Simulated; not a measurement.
# ScRu3: convergence with ecutrho ratio

ScRu3:

```
Ru Sc
1.0
    -1.94926    1.94926    4.02229
     1.94926   -1.94926    4.02229
     1.94926    1.94926   -4.02229
Ru Sc
3 1
Direct
  0.50755 0.49969 0.99929
  0.24660 0.75219 0.49019
  0.76012 0.23572 0.50286
  0.99636 0.01516 0.01925
```

The cell comes from a database or a generator and needn't be the stable form of this composition.

The cell isn't the ideal one: atoms moved at random, drawn with an rms of 0.05 Å.

| Property | Result |
| --- | --- |
| Program | unnamed code |
| Task | convergence study |
| Functional | PBEsol |
| Potentials or basis | PseudoDojo standard (PBEsol files) |
| Cutoff | 1143 eV |
| Density cutoff | 4572 eV |
| k mesh | 6 × 6 × 7 |
| Occupations | cold, width 0.05 eV |
| Spin | no spin polarisation |

These are the settings of the first run; the series varies ecutrho ratio, with any setting tied to it.

Hardware: 2 threads of Arm Neoverse V2 (shared host).

```
ecutrho ratio  energy less the tightest run, at zero smearing (meV/atom)  SCF cycles  CPU time (s)  peak memory (GiB)
            4                                                       0.00          13           100               0.88
            5                                                       0.00          13           110               0.94
            6                                                       0.00          13           110                  1
            8                                                       0.00          13           110                1.1
           10                                                       0.00          13           110                1.2
           12                                                       0.00          13           110                1.3
```

Against the tightest run, the energy stays within 1 meV/atom from 4 on. The tightest run that finished is the yardstick and may itself not be fully converged.
